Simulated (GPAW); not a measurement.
The system is AlAu.

```
Au Al
1.0
     3.22394    0.00000    0.00000
     0.00000    3.22394    0.00000
     0.00000    0.00000    3.22394
Au Al
1 1
Direct
  0.50000 0.50000 0.50000
  0.00000 0.00000 0.00000
```

The cell comes from a database or a generator and needn't be the stable form of this composition.

| Quantity | Value |
| --- | --- |
| Program | GPAW 26.7.0 |
| Task | relaxation of cell and atoms |
| Functional | PBEsol |
| Dispersion | D4 |
| Potentials or basis | PAW data sets generated in the run's folder for this functional |
| Cutoff | 600 eV |
| Basis | pw |
| k mesh | 8 × 8 × 8 |
| Occupations | fermi-dirac, width 0.05 eV |
| Spin | no spin polarisation |

At the start: pressure -7.1 GPa; volume 16.75 Å³/atom.

Where does the relaxation end?

Over 4 steps the energy falls by 22.7 meV/atom and the volume is 15.78 Å³/atom (-5.8 %); space group Pm-3m (No. 221, to 0.05 Å).

Step by step:
```
step  energy change (eV)  largest force (eV/Å)  pressure (GPa)  volume (Å³)
   1              0.0000                0.0000           -7.06        33.51
   2             -0.0205                0.0000           -5.43        32.98
   3             -0.0449                0.0000            0.65        31.40
   4             -0.0453                0.0000           -0.05        31.56
```

Final structure:
```
CELL_PARAMETERS angstrom
3.16005 0.00000 0.00000
0.00000 3.16005 0.00000
0.00000 0.00000 3.16005
ATOMIC_POSITIONS crystal
Au 0.50000 0.50000 0.50000
Al 0.00000 0.00000 0.00000
```

Caveat: with this Au data set, volumes or pressures lay over 1.5 % or 2 GPa off other programs in two to four cells of ten; the real-space grid changes only in steps as the cell moves; pairwise dispersion overbinds metals, which lowers pressure and volume.

Run time: the PBEsol+D4 cell relaxation behind this (2 atoms in its input) needed 51 s (wall time) on one thread of Arm Neoverse V1. The host was shared with other jobs, which can slow a run.
